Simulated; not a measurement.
NiS under changes of volume

One of the cells (13.562 Å³/atom); the others are scaled copies at fixed shape and fractional positions:

```
CELL_PARAMETERS angstrom
3.42500 0.00000 0.00000
-1.71250 2.96614 0.00000
0.00000 0.00000 5.34000
ATOMIC_POSITIONS crystal
Ni 0.00000 0.00000 0.50000
Ni 0.00000 0.00000 0.00000
S 0.66667 0.33333 0.75000
S 0.33333 0.66667 0.25000
```

- Program: an electronic-structure code
- Functional: LDA
- Potentials or basis: all-electron LAPW, scalar-relativistic
- Cutoff: 245 eV (chosen from the basis error)
- Basis error allowed: 0.002 eV/atom
- k mesh: 9 × 9 × 5
- Occupations: fermi-dirac, width 0.05 eV
- Spin: collinear spin, ferromagnetic start
- Starting moments: [1.0, 1.0, 0.0, 0.0] μB

```tsv
volume (Å³/atom)	energy over the lowest point (meV/atom)	pressure (GPa)
12.749	0.00	-4.4
13.020	?	?
13.291	25.10	-10.1
13.562	44.33	-12.5
13.834	67.35	-14.6
14.105	93.68	-16.4
14.376	122.95	-18.1
```

Task: What does the run at 13.020 Å³/atom give?

Result: Energy over the lowest point 10.13 meV/atom; pressure -7.5 GPa.

Worked out: A Birch-Murnaghan fit of order 3 (a polynomial in V^(-2/3)) to the other rows has its minimum at 12.40 Å³/atom, just outside them, with B0 = V·E''(V) = 170 GPa and B' = 4.5 at fixed shape and positions, which overstates the stiffness. It gives 10.16 meV/atom at 13.020 Å³/atom, against the run's 10.13, and -dE/dV = -7.5 GPa, against -7.5.

Energies are extrapolated to zero smearing.

Caveats: the starting moments weren't kept.

Cost: 7 timed runs behind this (LDA single point; inputs of 4 atoms) needed 20 to 21 s of wall time each (median 20 s), on 4 threads of Arm Neoverse N1. Launch command: `dft run input.yaml --threads 4 --pin off --max-ram 12288MiB --backend cpu --events-out ev --progress --plain --runs-dir out`. The hosts were shared, and the program was a development build.
